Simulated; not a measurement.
# TiBrO: energy against volume, part 2 of 3

Aim, for TiBrO: follow the energy without spin against volume, then follow energy and moments against volume.

DFT PBE+U, scalar-relativistic, plane waves, PAW.

### Step 8. V/V0 = 1.04, start: ferromagnetic

input.yaml

```yaml
crystal:
  lattice:
    - [3.5328868411, 0.0, 0.0]
    - [0.0, 3.8368346623, 0.0]
    - [0.0, 0.0, 8.6412365552]
  atoms:
    - { symbol: Ti, position: [0.0, 0.5, 0.1108], spin: 1.0 }
    - { symbol: Ti, position: [0.5, 0.0, 0.8892], spin: 1.0 }
    - { symbol: Br, position: [0.5, 0.5, 0.328] }
    - { symbol: Br, position: [0.0, 0.0, 0.672] }
    - { symbol: O, position: [0.5, 0.5, 0.945] }
    - { symbol: O, position: [0.0, 0.0, 0.055] }
basis:
  ecutwfc: 420
kpoints:
  mp_grid: { grid: [8, 8, 4] }
hamiltonian:
  xc: pbe
  hubbard: { sites: [{ species: Ti, l: d, u_eff: 4.0 }] }
scf:
  occupations: { method: gaussian, width: 0.02 }
output:
  forces: true
  stress: true
  eigenvalues: true
  populations: true
magnetization:
  spin_polarized: true
```

Started as:

```
dft run input.yaml --threads 1 --pin off --max-ram 2560MiB --backend cpu --events-out ev --progress --plain --runs-dir out
```

Standard output:

```text
Warning: RAYON_NUM_THREADS=1 ignored (pool sized by the plan → 1); use --threads N
Ti: projections on atomic orbitals take those of the free atom [Ne] 3s2 3p6 3d2 4s2, of charge +0.00 (hamiltonian.pseudopotentials.projection_atoms); the dataset's partial waves leave at most 4.1e-7 of an orbital's norm unspanned inside its sphere
Br: projections on atomic orbitals take those of the free atom [Ar 3d10] 4s2 4p5, of charge +0.00 (hamiltonian.pseudopotentials.projection_atoms); the dataset's partial waves leave at most 2.8e-6 of an orbital's norm unspanned inside its sphere
O: projections on atomic orbitals take those of the free atom [He] 2s2 2p4, of charge +0.00 (hamiltonian.pseudopotentials.projection_atoms); the dataset's partial waves leave at most 1.9e-8 of an orbital's norm unspanned inside its sphere
Engine: dft, aarch64-unknown-linux-gnu
Pseudopotentials: kind: paw
Pseudopotential: Ti, paw, valence charge 12, recommended cutoff 420 eV (normal), Ti.paw
Pseudopotential: Br, paw, valence charge 7, recommended cutoff 420 eV (normal), Br.paw
Pseudopotential: O, paw, valence charge 6, recommended cutoff 420 eV (normal), O.paw
Functional definition: PBE
  parameter kappa = 0.804
  parameter beta = 0.06672455060314922
  exchange = pbe_x(kappa = kappa, mu = beta*pi^2/3)
  correlation = pbe_c(beta = beta)
Crystal: 6 atoms, lattice volume = 117.133 Å³
Basis set: ecut = 420 eV, 2307 PW (Γ), exchange–correlation on 48×54×120 points (8 copies of the dense FFT grid, shifted against one another)
Bands: 32, of which v1, the nominal top of the filled ones, is band 25 counted from 1 (24 counted from 0)
Symmetry: 8 space group operations
Space group: Pmmn (ITA 59), of the structure as read, at distance tolerance 4.9e-5 Å
Magnetic group: BNS 59.405 (UNI 503), of the structure as read, at distance tolerance 4.9e-5 Å
k-points: 75 of 256
Non-local potential: Ti, projectors of the file, l = 0: 3, l = 1: 2, l = 2: 3, l = 3: 1
Non-local potential: Br, projectors of the file, l = 0: 2, l = 1: 2, l = 2: 2
Non-local potential: O, projectors of the file, l = 0: 2, l = 1: 2, l = 2: 1
PAW form: soft (Blöchl's): semilocal exchange-correlation on the pseudo side does not see the compensation charge
PAW one-centre angular grid: Ti, 590 points (default); XC on 64 Gauss nodes
PAW one-centre angular grid: Br, 110 points (default); XC on 64 Gauss nodes
PAW one-centre angular grid: O, 110 points (default); XC on 64 Gauss nodes
Initial density: superposition of atomic densities (chi_scale 0.1, normalization cell, long waves kept (reshape's long-wave potential 0.10 eV rms))
Starting moments: Σ|m| = 2 μB on 2 of 6 sites
Initial wavefunctions: pseudopotential atomic-orbital guess
Functional: x = pbe(κ = 0.804, μ = 0.2195149727645171), c = pbe(β = 0.06672455060314922)
SCF iter   1: F=—  HF=-11701.175166 eV  |F-HF|=—  |Δ(HF+E_count)|=         —  Δρ=2.24e-2 (↑2.24e-2 ↓1.95e-2)  dr2=2.36e0  dr2_m=1.33e-1  M=2.000 μB ∫|m|=2.535 μB  β_m=1.00  ethr=3.10e-3  ⟨swp⟩=6.7  Hψ=21531  notcnv=0
preconditioner: auto → Kerker (q_TF=auto, 2.367 Å⁻¹)  [metal: Δε(μ)=0.006 eV  Ē_g=8.701 eV  σ=0.020 eV  W_gap=0.18  n_scr=26 (ndim 8)  ℏωp=20.0 eV  f_vac=0.038  D(μ)=6.92/eV (n_scr^D=64)]
spin=Collinear: Kerker preconditioning applied to the charge; magnetization (m = ρ↑ − ρ↓) channel mixes plain (no charge-response kernel on spin).
SCF iter   2: F=—  HF=-11701.662165 eV  |F-HF|=—  |Δ(HF+E_count)|=   4.87e-1  Δρ=2.35e-2 (↑2.35e-2 ↓1.26e-2)  dr2=1.57e0  dr2_m=7.67e-2  M=2.000 μB ∫|m|=2.641 μB  β_m=1.00  ethr=3.10e-3  ⟨swp⟩=2.0  Hψ=6736  notcnv=0  defer=296
SCF iter   3: F=—  HF=-11702.164251 eV  |F-HF|=—  |Δ(HF+E_count)|=   5.02e-1  Δρ=1.13e-2 (↑1.13e-2 ↓4.55e-3)  dr2=2.15e-1  dr2_m=3.02e-2  M=2.000 μB ∫|m|=2.485 μB  β_m=0.30  ethr=3.10e-3  ⟨swp⟩=3.1  Hψ=9704  notcnv=0  defer=297
SCF iter   4: F=—  HF=-11702.730983 eV  |F-HF|=—  |Δ(HF+E_count)|=   5.67e-1  Δρ=8.31e-3 (↑8.31e-3 ↓3.20e-3)  dr2=1.16e-1  dr2_m=1.98e-2  M=2.000 μB ∫|m|=2.439 μB  β_m=0.30  ethr=4.29e-4  ⟨swp⟩=2.2  Hψ=6901  notcnv=0  defer=361
SCF iter   5: F=—  HF=-11703.032069 eV  |F-HF|=—  |Δ(HF+E_count)|=   3.01e-1  Δρ=4.82e-3 (↑2.84e-3 ↓4.82e-3)  dr2=2.98e-2  dr2_m=1.12e-2  M=2.000 μB ∫|m|=2.396 μB  β_m=0.30  ethr=2.32e-4  ⟨swp⟩=3.2  Hψ=9816  notcnv=0  defer=359
SCF iter   6: F=—  HF=-11703.195721 eV  |F-HF|=—  |Δ(HF+E_count)|=   1.64e-1  Δρ=3.76e-3 (↑3.76e-3 ↓3.40e-3)  dr2=2.05e-2  dr2_m=8.44e-3  M=2.000 μB ∫|m|=2.338 μB  β_m=0.30  ethr=5.95e-5  ⟨swp⟩=2.8  Hψ=8917  notcnv=0  defer=360
SCF iter   7: F=—  HF=-11703.280882 eV  |F-HF|=—  |Δ(HF+E_count)|=   8.52e-2  Δρ=3.25e-3 (↑1.61e-3 ↓3.25e-3)  dr2=9.32e-3  dr2_m=5.04e-3  M=2.000 μB ∫|m|=2.313 μB  β_m=0.30  ethr=4.10e-5  ⟨swp⟩=3.0  Hψ=9297  notcnv=0  defer=361
SCF iter   8: F=—  HF=-11703.326700 eV  |F-HF|=—  |Δ(HF+E_count)|=   4.58e-2  Δρ=2.23e-3 (↑1.64e-3 ↓2.23e-3)  dr2=3.31e-3  dr2_m=3.70e-3  M=2.000 μB ∫|m|=2.283 μB  β_m=0.30  ethr=1.86e-5  ⟨swp⟩=2.6  Hψ=8193  notcnv=0  defer=359
Mixer restart at iter 8: flushing history
spin-set hold released at iteration 8 (site moments contracting): the magnetisation degrees of freedom join the quasi-Newton model from the next iteration; the mixer history was flushed
SCF iter   9: F=—  HF=-11703.349588 eV  |F-HF|=—  |Δ(HF+E_count)|=   2.29e-2  Δρ=1.63e-3 (↑1.54e-3 ↓1.63e-3)  dr2=1.58e-3  dr2_m=2.58e-3  M=2.000 μB ∫|m|=2.260 μB  β_m=0.65  ethr=6.62e-6  ⟨swp⟩=2.0  Hψ=6003  notcnv=0  defer=360
SCF iter  10: F=—  HF=-11703.376349 eV  |F-HF|=—  |Δ(HF+E_count)|=   2.68e-2  Δρ=9.22e-4 (↑3.69e-4 ↓9.22e-4)  dr2=1.00e-3  dr2_m=2.60e-4  M=2.000 μB ∫|m|=2.192 μB  β_m=0.64  ethr=3.17e-6  ⟨swp⟩=2.7  Hψ=9858  notcnv=0  defer=359
SCF iter  11: F=—  HF=-11703.376502 eV  |F-HF|=—  |Δ(HF+E_count)|=   1.53e-4  Δρ=4.36e-4 (↑4.36e-4 ↓2.40e-4)  dr2=2.70e-4  dr2_m=1.11e-4  M=2.000 μB ∫|m|=2.181 μB  β_m=0.82  ethr=2.00e-6  ⟨swp⟩=2.0  Hψ=7928  notcnv=0  defer=362
SCF iter  12: F=—  HF=-11703.376676 eV  |F-HF|=—  |Δ(HF+E_count)|=   1.73e-4  Δρ=1.20e-4 (↑1.03e-4 ↓1.20e-4)  dr2=8.82e-5  dr2_m=7.20e-6  M=2.000 μB ∫|m|=2.171 μB  β_m=0.91  ethr=5.39e-7  ⟨swp⟩=2.2  Hψ=7100  notcnv=0  defer=362
SCF iter  13: F=—  HF=-11703.376691 eV  |F-HF|=—  |Δ(HF+E_count)|=   1.53e-5  Δρ=4.14e-5 (↑4.14e-5 ↓3.59e-5)  dr2=3.78e-5  dr2_m=2.74e-7  M=2.000 μB ∫|m|=2.167 μB  β_m=0.93  ethr=1.76e-7  ⟨swp⟩=2.4  Hψ=8106  notcnv=0  defer=361
SCF iter  14: F=—  HF=-11703.376688 eV  |F-HF|=—  |Δ(HF+E_count)|=   2.74e-6  Δρ=2.39e-5 (↑1.62e-5 ↓2.39e-5)  dr2=8.16e-6  dr2_m=2.01e-7  M=2.000 μB ∫|m|=2.167 μB  β_m=0.96  ethr=7.56e-8  ⟨swp⟩=2.2  Hψ=6486  notcnv=0  defer=361
SCF iter  15: F=—  HF=-11703.376687 eV  |F-HF|=—  |Δ(HF+E_count)|=   1.18e-6  Δρ=8.73e-6 (↑8.73e-6 ↓4.37e-6)  dr2=5.92e-7  dr2_m=2.26e-8  M=2.000 μB ∫|m|=2.168 μB  β_m=0.98  ethr=1.63e-8  ⟨swp⟩=2.0  Hψ=6101  notcnv=0  defer=361
iter 16 did not close the SCF: its close was put off for a magnetic moment that had not settled (scf_convergence_deferred on its scf_iter line)
SCF iter  16: F=-11703.376687 eV  HF=-11703.376687 eV  |F-HF|=1.59e-8  |Δ(HF+E_count)|=   4.81e-8  Δρ=4.07e-6 (↑4.07e-6 ↓1.78e-6)  dr2=4.77e-8  dr2_m=5.25e-9  M=2.000 μB ∫|m|=2.168 μB  β_m=0.99  ethr=2.00e-10  ⟨swp⟩=9.5  Hψ=22650  notcnv=0
iter 17 met the thresholds in force, and the SCF goes on: an eigenvalue changes by 0.14 meV, over its tolerance of 0.06 meV (output.eigenvalues, Limitations)
SCF iter  17: F=-11703.376687 eV  HF=-11703.376687 eV  |F-HF|=2.11e-9  |Δ(HF+E_count)|=   2.46e-8  Δρ=1.17e-6 (↑1.17e-6 ↓7.70e-7)  dr2=3.21e-9  dr2_m=3.14e-10  M=2.000 μB ∫|m|=2.168 μB  β_m=1.00  ethr=9.54e-11  ⟨swp⟩=2.1  Hψ=15835  notcnv=0
SCF iter  18: F=-11703.376687 eV  HF=-11703.376687 eV  |F-HF|=3.27e-11  |Δ(HF+E_count)|=  1.98e-10  Δρ=1.66e-7 (↑1.37e-7 ↓1.66e-7)  dr2=6.41e-11  dr2_m=7.32e-12  M=2.000 μB ∫|m|=2.168 μB  ethr=6.41e-12  ⟨swp⟩=1.0  Hψ=13321  notcnv=0
SCF 1 converged in 18 iterations: F = -11703.376687 eV  dr2 = 6.41e-11
Symmetry: 4 space group operations
k-points: 75 of 256 (time reversal used)
Initial density: read from a saved state, or passed on in memory by an earlier SCF of this step, an earlier step, the calling program or the single point that the run made first
Starting moments: Σ|m| = 2 μB on 2 of 6 sites; this step starts from the density that it was given
Initial wavefunctions: those read from a saved state, or passed on in memory by an earlier step or the calling program
iter 1 solved again at ethr=1.00e-12 eV; its pass at ethr=2.00e-6 eV (dr2=6.40e-11 eV) is discarded
SCF iter   1: F=—  HF=-11703.376687 eV  |F-HF|=—  |Δ(HF+E_count)|=         —  Δρ=1.66e-7 (↑1.37e-7 ↓1.66e-7)  dr2=6.39e-11  dr2_m=7.27e-12  M=2.000 μB ∫|m|=2.168 μB  ethr=1.00e-12  ⟨swp⟩=1.0  Hψ=26687  notcnv=0
preconditioner: auto → Resta (q_TF=auto, 2.367 Å⁻¹)  ε∞=5.4  [insulator: Δε(μ)=2.418 eV  Ē_g=9.575 eV  σ=0.020 eV  W_gap=1.00  n_scr=26 (ndim 8)  ℏωp=20.0 eV  f_vac=0.075  D(μ)=0.00/eV (n_scr^D=0)  ε∞_Penn≈5.4]
spin=Collinear: Resta preconditioning applied to the charge; magnetization (m = ρ↑ − ρ↓) channel mixes plain (no charge-response kernel on spin).
SCF iter   2: F=—  HF=-11703.376690 eV  |F-HF|=—  |Δ(HF+E_count)|=   2.35e-6  Δρ=4.36e-5 (↑4.36e-5 ↓3.44e-5)  dr2=1.25e-5  dr2_m=4.97e-8  M=2.000 μB ∫|m|=2.168 μB  ethr=2.00e-6  ⟨swp⟩=1.0  Hψ=17178  notcnv=0
SCF iter   3: F=—  HF=-11703.376687 eV  |F-HF|=—  |Δ(HF+E_count)|=   2.38e-6  Δρ=3.55e-6 (↑2.81e-6 ↓3.55e-6)  dr2=7.56e-8  dr2_m=1.13e-9  M=2.000 μB ∫|m|=2.168 μB  ethr=2.00e-10  ⟨swp⟩=1.7  Hψ=11494  notcnv=0
SCF iter   4: F=-11703.376687 eV  HF=-11703.376687 eV  |F-HF|=4.91e-11  |Δ(HF+E_count)|=   3.20e-8  Δρ=9.97e-8 (↑9.38e-8 ↓9.97e-8)  dr2=6.11e-11  dr2_m=4.16e-13  M=2.000 μB ∫|m|=2.168 μB  ethr=1.69e-10  ⟨swp⟩=1.0  Hψ=10200  notcnv=0
an SCF along what the orbitals of the run's state read of its open shells (or to have them read: on a GPU, or by another smearing), with 4 of the crystal's symmetry operations given up, reached no lower state that the run goes on to. This is no proof of a minimum
k-points: 102 of 256
iter 1 solved again at ethr=1.00e-12 eV; its pass at ethr=2.00e-6 eV (dr2=6.40e-11 eV) is discarded
SCF iter   1: F=—  HF=-11703.376687 eV  |F-HF|=—  |Δ(HF+E_count)|=         —  Δρ=1.66e-7 (↑1.37e-7 ↓1.66e-7)  dr2=6.39e-11  dr2_m=7.27e-12  M=2.000 μB ∫|m|=2.168 μB  ethr=1.00e-12  ⟨swp⟩=1.0  Hψ=36497  notcnv=0
spin=Collinear: Resta preconditioning applied to the charge; magnetization (m = ρ↑ − ρ↓) channel mixes plain (no charge-response kernel on spin).
SCF iter   2: F=—  HF=-11703.376690 eV  |F-HF|=—  |Δ(HF+E_count)|=   2.45e-6  Δρ=4.18e-5 (↑4.18e-5 ↓3.16e-5)  dr2=1.30e-5  dr2_m=5.86e-8  M=2.000 μB ∫|m|=2.168 μB  ethr=2.00e-6  ⟨swp⟩=1.0  Hψ=23407  notcnv=0
SCF iter   3: F=—  HF=-11703.376687 eV  |F-HF|=—  |Δ(HF+E_count)|=   2.48e-6  Δρ=3.81e-6 (↑2.93e-6 ↓3.81e-6)  dr2=7.99e-8  dr2_m=1.23e-9  M=2.000 μB ∫|m|=2.168 μB  ethr=2.00e-10  ⟨swp⟩=1.8  Hψ=15836  notcnv=0
SCF iter   4: F=-11703.376687 eV  HF=-11703.376687 eV  |F-HF|=4.00e-11  |Δ(HF+E_count)|=   3.12e-8  Δρ=8.66e-8 (↑8.66e-8 ↓7.13e-8)  dr2=4.20e-11  dr2_m=3.79e-13  M=2.000 μB ∫|m|=2.168 μB  ethr=1.78e-10  ⟨swp⟩=1.0  Hψ=13872  notcnv=0
an SCF along what the orbitals of the run's state read of its open shells (or to have them read: on a GPU, or by another smearing), with 4 of the crystal's symmetry operations given up (102 k-points in place of 75), reached no lower state that the run goes on to. This is no proof of a minimum
SCF converged after 18 iterations
an eigenvalue changed by more than its tolerance at an iteration that met the thresholds in force, so the SCF went on 1 time: the last check found none over its tolerance
Magnetization: 2.0000 μB (26.0000 up, 24.0000 down)
Absolute magnetization: 2.1500 μB (∫|ρ↑−ρ↓|, with the PAW one-centre terms)
Spin contamination: 0.0075 ħ² per cell (⟨S²⟩ above its minimum at these occupations)
Per-site moments (μB) at R_I (Å): [(0.7055855715491393, 0.8159604071854518), (0.7055855715491393, 0.8159604071854517), (-0.008648042891845327, 1.0631772834403983), (-0.008648042891845386, 1.0631772834403979), (-0.019920613381344134, 0.8159604071854517), (-0.019920613381344283, 0.8159604071854518)]
Free energy (F): -11703.376687 eV
Harris-Foulkes:  -11703.376687 eV  (|F-HF|=3.27e-11)
Internal energy: -11703.376687 eV  (E = F + TS)
E sigma→0 (E₀):  -11703.376687 eV
Fermi energy:    6.724023 eV
--- Per-component energies (eV) ---
  E_band       = -544.341327
  E_kinetic    = 1158.944427
  E_local      = -5806.235267  (includes V_loc(G=0)·N_el)
  E_nonlocal   = 251.528125
  E_hartree    = 2462.210642
  E_xc         = -871.950075
  E_vxc        = -639.684597  (∫ρ·V_xc dr)
  E_hubbard    = 4.342680  (on-site DFT+U / exact-exchange correction)
  E_vhub       = -0.503348  (the Hubbard potential's part of the band-sum identity)
  E_paw        = -6903.071002  (= ΣΔE_a)
  E_vpaw       = -432.817215  (= ΣTr[D̂ρ^β])
  E_aug_tail   = 0.005229  (compensation charges beyond the density's cutoff)
  E_ewald      = -1999.151446
  E_smearing   = -0.000000  (= −TS)
  E_closure    = 0.000000  (closes the sum)
  Σ components = -11703.376687   (vs F -11703.376687, Δ=0.00e0)
--- Forces (eV/Å), atoms counted from 1 ---
  atom   1  Ti     0.00000000     0.00000000    -0.13876119
  atom   2  Ti    -0.00000000     0.00000000     0.13876119
  atom   3  Br     0.00000000     0.00000000     0.08553633
  atom   4  Br    -0.00000000     0.00000000    -0.08553633
  atom   5  O     -0.00000000     0.00000000     0.39756944
  atom   6  O      0.00000000     0.00000000    -0.39756944
  max |Σ_I F_I| component: 5.55e-17 eV/Å
--- Stress (GPa, compression-positive) ---
        2.789035       0.000000      -0.000000
        0.000000       1.421213       0.000000
       -0.000000       0.000000       1.210291
  P = ⅓ Tr σ = 1.8068 GPa (18.068 kbar)
--- Band table (eV; the first three rows and the last of 150) ---
  k-point 0 ↑: bands = ["-51.9892", "-51.9652", "-28.4405", "-28.3609", "-28.1431", "-28.1335", "-28.0713", "-28.0443", "-12.6454", "-11.7874", "-8.4584", "-8.3029", "0.4696", "1.0602", "1.3750", "1.6990", "2.7541", "3.3105", "3.3493", "4.2246", "4.3376", "4.5108", "4.5216", "4.7729", "4.7779", "4.9003", "7.9330", "8.7761", "9.3130", "9.3966", "9.4032", "9.4708"]
  k-point 1 ↑: bands = ["-51.9893", "-51.9651", "-28.4405", "-28.3609", "-28.1430", "-28.1334", "-28.0713", "-28.0443", "-12.6454", "-11.7874", "-8.4771", "-8.2825", "0.3999", "1.0604", "1.4520", "1.6992", "2.9182", "3.3106", "3.3397", "3.9249", "4.3993", "4.5052", "4.5866", "4.7167", "4.7845", "4.9083", "7.9331", "8.7760", "9.2791", "9.2945", "9.4293", "9.7271"]
  k-point 2 ↑: bands = ["-51.9893", "-51.9651", "-28.4405", "-28.3609", "-28.1430", "-28.1334", "-28.0713", "-28.0443", "-12.6453", "-11.7874", "-8.4925", "-8.2655", "0.3404", "1.0603", "1.5148", "1.6992", "3.3065", "3.3107", "3.3305", "3.4465", "4.4999", "4.5022", "4.6124", "4.6191", "4.7908", "4.9159", "7.9331", "8.7760", "9.2559", "9.2669", "9.4512", "9.8846"]
  k-point 74 ↓: bands = ["-51.0949", "-51.0949", "-28.1672", "-28.1672", "-27.0414", "-27.0414", "-26.8704", "-26.8704", "-11.6840", "-11.6840", "-7.8667", "-7.8667", "0.2510", "0.2510", "2.1366", "2.1366", "2.4063", "2.4063", "2.4561", "2.4561", "3.5684", "3.5684", "3.9385", "3.9385", "9.0977", "9.0977", "9.6395", "9.6395", "10.3059", "10.3059", "10.7459", "10.7459"]
Occupation matrices written to <dir>
--- Löwdin populations: 6 sites ---
  site symbol       q [e]    m [muB]
     0     Ti     10.7668     1.0284
     1     Ti     10.7668     1.0284
     2     Br      7.2932    -0.0121
     3     Br      7.2932    -0.0121
     4      O      6.8311    -0.0248
     5      O      6.8311    -0.0248
  spilling = 0.004356 (of n_electrons = 50.000000)
```

It took 4.9 min on 1 thread of Arm Neoverse V2, shared host; peak memory 1.9 GiB.

Result: -1950.5628 eV/atom at zero smearing, pressure 1.81 GPa, largest force 0.398 eV/Å and a gap of 2.42 eV on the mesh. Site moments in spheres: Ti +0.71 (×2) μB; cell moment 2.00 μB.

(Continued in part 3 of 3.)
